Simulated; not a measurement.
RbHO:

```
CELL_PARAMETERS angstrom
2.05890 -5.39404 0.00000
2.05890 5.39404 0.00000
0.00000 0.00000 4.20269
ATOMIC_POSITIONS crystal
Rb 0.36179 0.63821 0.76106
Rb 0.63821 0.36179 0.26106
O 0.09821 0.90179 0.73754
O 0.90179 0.09821 0.23754
H 0.03225 0.96775 0.89679
H 0.96775 0.03225 0.39679
```

The cell comes from a database or a generator and needn't be the stable form of this composition.

```yaml
Program: an electronic-structure code
Task: single point
Functional: PBE
Potentials_or_basis: built-in PAW
Cutoff: "420 eV (not typed: the program's choice for these potentials)"
k_mesh: 7 × 7 × 6
Occupations: fermi-dirac, width 0.05 eV
Spin: no spin polarisation
```

On this cell: pressure 2.0 GPa; largest force 0.321 eV/Å; band gap on the k mesh 3.72 eV, direct.

The same run follows on a disturbed copy (atoms moved at random, drawn with an rms of 0.05 Å):

```xyz
6
Lattice="2.0589 -5.3940 0.0000 2.0589 5.3940 0.0000 0.0000 0.0000 4.2027" Properties=species:S:1:pos:R:3 pbc="T T T"
Rb    2.0413    1.4969    3.2251
Rb    2.0963   -1.5040    1.1155
O     2.0622    4.3333    3.0330
O     2.0725   -4.3131    0.9890
H     2.0184    5.0220    3.8096
H     2.0298   -5.0550    1.7113
```

**Question.** What changes?

**Answer.** The energy moves by +19.3 meV/atom; pressure -0.4 GPa; largest force 2.013 eV/Å; band gap on the k mesh 3.61 eV, direct.

Forces in eV/Å, atoms in the order of the input:
```
Rb   0.009 -0.029 -0.037
Rb  -0.125  0.013 -0.045
O   -0.120  1.296  1.535
O   -0.159 -1.359  1.168
H    0.216 -1.109 -1.459
H    0.179  1.189 -1.162
```

Stress tensor (GPa, compression positive):
```
 2.04  0.05  0.20
 0.05 -1.48 -0.28
 0.20 -0.28 -1.88
```

Caveats: odd divisions of the mesh miss points on the zone boundary, where band edges often lie, so the gap on the mesh can be too wide.

A k mesh can miss the band edges.

Run times: of two timed runs behind this (PBE single point; inputs of 6 atoms), the shorter took 4.7 s of wall time and the longer 8 s, on 2 threads of AMD EPYC 9B14 (Zen 4). Launch command: `dft run input.yaml --threads 2 --pin off --max-ram 5120MiB --backend cpu --events-out ev --progress --plain --runs-dir out`. The hosts were shared with other jobs. The program was a development build.
